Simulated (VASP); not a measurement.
A run of VASP 6.6.1 is set up as follows.

Contents of INCAR:

```
SYSTEM = BaO2
PREC = Accurate ; ENCUT = 520
EDIFF = 1E-6 ; ISMEAR = 0
SIGMA = 0.02 ; LREAL = .FALSE.
LASPH = .TRUE. ; NELM = 60
ALGO = Normal ; ISIF = 2
LWAVE = .FALSE. ; LCHARG = .FALSE.
GGA = CA ; NBANDS = 18
```

Contents of KPOINTS:

```
regular mesh
0
G
  10 10 10
  0 0 0
```

POSCAR

```
BaO2
1.0
   -1.9008000000      1.9008000000      3.3893000000
    1.9008000000     -1.9008000000      3.3893000000
    1.9008000000      1.9008000000     -3.3893000000
Ba O
1 2
Direct
    0.0000000000      0.0000000000      0.0000000000
    0.6093000000      0.6093000000      0.0000000000
    0.3907000000      0.3907000000      0.0000000000
```

Potentials or basis: VASP PAW LDA potentials, release 64 (Ba_sv, O).

Command:

```console
$ cat potpaw_LDA.64/Ba_sv/POTCAR potpaw_LDA.64/O/POTCAR > POTCAR
$ mpirun -np 1 vasp_std > vasp.out
```

(1) Estimate the pressure.

(2) Predict the band gap on the k mesh.

(3) Predict the largest force.

Results:

(1) -2.7 GPa.

(2) 1.93 eV, direct.

(3) 0.275 eV/Å.

Caveat: spin-orbit coupling is left out, which moves the levels of the heavy elements.

The LDA single point behind this (3 atoms in its input) took 71 s of wall time on one MPI rank of Intel Xeon Platinum 8488C (Sapphire Rapids). The host was shared with other jobs.
